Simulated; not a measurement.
# SrCo2P2 in the ThCr2Si2-type structure

**What was measured.** A cell as deposited of tetragonal SrCo2P2 (space group I4/mmm), temperature not stated, from the Crystallography Open Database (1980), has a, c = 3.794, 11.610 Å and 16.71 Å³/atom.

Method: r²SCAN, scalar-relativistic; collinear spin; PAW, 500 eV, 10×10×10 k-mesh, Gaussian smearing of 0.05 eV; PAW files: the program's generated set soft_2.

```cif
data_structure
_symmetry_space_group_name_H-M 'P 1'
_symmetry_Int_Tables_number 1
_cell_length_a 6.3322
_cell_length_b 6.3322
_cell_length_c 6.3322
_cell_angle_alpha 145.208
_cell_angle_beta 145.208
_cell_angle_gamma 50.024
_cell_volume 82.27
loop_
_atom_site_label
_atom_site_type_symbol
_atom_site_fract_x
_atom_site_fract_y
_atom_site_fract_z
_atom_site_occupancy
Sr1 Sr 0.00000 0.00000 0.00000 1
Co1 Co 0.75000 0.25000 0.50000 1
Co2 Co 0.25000 0.75000 0.50000 1
P1 P 0.34642 0.34642 0.00000 1
P2 P 0.65358 0.65358 0.00000 1
```

The start was a prototype's sites filled with these elements; the Crystallography Open Database holds the compound in this structure.

Magnetic state: ferromagnetic, site spin moments Co 0.55 μB.

The cell above was scaled in volume, and shape and atoms were relaxed at each volume within its symmetry. Energies are counted from the cell above.

| V (Å³/atom) | ΔE (meV/atom) | P from the stress (GPa) |
| --- | --- | --- |
| 15.795 | 7.91 | 4.00 |
| 16.124 | 1.89 | 1.91 |
| 16.453 | 0.00 | 0.00 |
| 16.782 | 1.86 | -1.71 |
| 17.111 | 7.03 | -3.22 |
| 17.605 | 20.13 | -5.18 |

Problem. Do the energies and the pressures agree? Compare −ΔE/ΔV between neighbouring points (1 meV/Å³ = 0.1602 GPa) with the mean of their pressures.

Solution. 
| interval (Å³/atom) | −ΔE/ΔV (GPa) | mean P (GPa) |
| --- | --- | --- |
| 15.79 to 16.12 | 2.9 | 3.0 |
| 16.12 to 16.45 | 0.9 | 1.0 |
| 16.45 to 16.78 | -0.9 | -0.9 |
| 16.78 to 17.11 | -2.5 | -2.5 |
| 17.11 to 17.60 | -4.3 | -4.2 |
They differ by 0.05 GPa at most.

Problem. What do the two routes give for V0, B0 and B0′?

Solution. A third-order Birch–Murnaghan fit of the energies: V0 = 16.45 Å³/atom, B0 = 90 GPa, B0′ = 4.9. A polynomial of P in ln V, with B = −dP/d ln V at P = 0: V0 = 16.45 Å³/atom, B0 = 90 GPa, B0′ = 4.4. B0′ isn't converged to its last digit.

B0·V0 = 90.4 GPa × 16.45 Å³ = 9.28 eV/atom sets the scale: near the minimum ΔE ≈ ½ B0 V0 x², with x = V/V0 − 1, and a pressure of 0.9 GPa squeezes the volume by about 1 %. At the ends of the curve: x = −4.0 % predicts 7.3 meV/atom and the run gives 7.9; x = +7.0 % predicts 23.0 meV/atom and the run gives 20.1. Compression costs more and expansion less than the parabola says, since the crystal stiffens as it shrinks; B0′ measures that.

**Comparison.** The computed cell (3.786, 11.477 Å, 16.45 Å³/atom) differs from the database's by −1.5 % in volume, about −0.5 % in length. The axes miss by −0.2 %, −1.1 %. The static lattice lacks zero-point motion and thermal expansion, roughly 0.8 to 2.1 % in volume at 300 K (room temperature assumed) by Grüneisen's rule, γ·3k_BT/(B0·V0) with γ of 1 to 2.5; that covers some of the miss, perhaps all.

The run wasn't fully tested for a lower electronic state. Site moments are of spin, integrated over atomic spheres. The run is a metal.

The relaxed cell keeps the uncollapsed form of the structure: the phosphorus atoms facing each other across the strontium layer are too far apart for a P–P single bond. Cohesion along c therefore rests largely on Sr–P contacts, while covalent Co–P bonding and Co–Co contacts hold the layers together in the plane. This probably explains why the error in c, −1.1 %, exceeds that in a, −0.2 %, though thermal expansion and the functional's own bias could be just as anisotropic.

The ferromagnetic moment of 0.55 μB per Co disagrees with experiment, which finds SrCo2P2 to be an exchange-enhanced paramagnet without spontaneous order. Its Co 3d bands lie close to a Stoner instability. r²SCAN tends to exaggerate exchange splitting in such itinerant metals, and a static calculation omits the spin fluctuations that suppress the moment. The result thus suggests proximity to ferromagnetism, not an ordered ground state. The smooth energy curve doesn't reveal how compression is shared between the axes, so it can't show how near the lattice is to forming interlayer P–P bonds.

Run times: 6 of the runs behind this (inputs of 5 atoms) took 2 to 3.1 min of wall time each (median 2.5 min), on 4 threads of Arm Neoverse V1. Launch command: `dft run input.yaml --threads 4 --pin off --max-ram 7168MiB --backend cpu --events-out ev --progress --plain --runs-dir out`. The hosts were shared, so the times are rough. The program was a development build.
